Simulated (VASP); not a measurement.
**MnH2O2 (Pyrochroite): equation of state with PBE**

Crystal: MnH2O2 (Pyrochroite).

```
Mn O H
1.0
     3.25000    0.00000    0.00000
    -1.62500    2.81458    0.00000
     0.00000    0.00000    4.48000
Mn O H
1 2 2
Cartesian
  0.0000 0.0000 0.0000
  1.6250 0.9382 3.4675
  0.0000 1.8764 1.0125
  1.6250 0.9382 2.4819
  0.0000 1.8764 1.9981
```

```
Program             : VASP 6.6.1
Task                : equation of state
Functional          : PBE
Potentials or basis : VASP PAW PBE potentials, release 64 (Mn_pv, O, H)
Cutoff              : 520 eV
k mesh              : 9 × 9 × 6
Occupations         : fermi-dirac, width 0.05 eV
Spin                : collinear spin, ferromagnetic start
Starting moments    : [4.0, 0.0, 0.0, 0.0, 0.0] μB
```

```json
{
  "Equilibrium volume": "8.87 Å³/atom (rough: see the caveat)",
  "Bulk modulus at fixed shape and positions": "124 GPa (rough)"
}
```

Energy against volume, from the lowest point:
| volume (Å³/atom) | energy (meV/atom) |
| --- | --- |
| 7.704 | 73.51 |
| 7.868 | 51.96 |
| 8.032 | 34.62 |
| 8.196 | 21.08 |
| 8.360 | 11.00 |
| 8.524 | 4.08 |
| 8.688 | 0.00 |

All runs of the series together: 9.3 min on 1 thread of AMD EPYC 9R45 (Zen 5) (shared host).

Caveat: the minimum lies near or beyond the end of the volumes run; the cell was scaled at fixed shape and fractional positions, which overstates the stiffness of a crystal with free parameters, most of all of layers and chains.
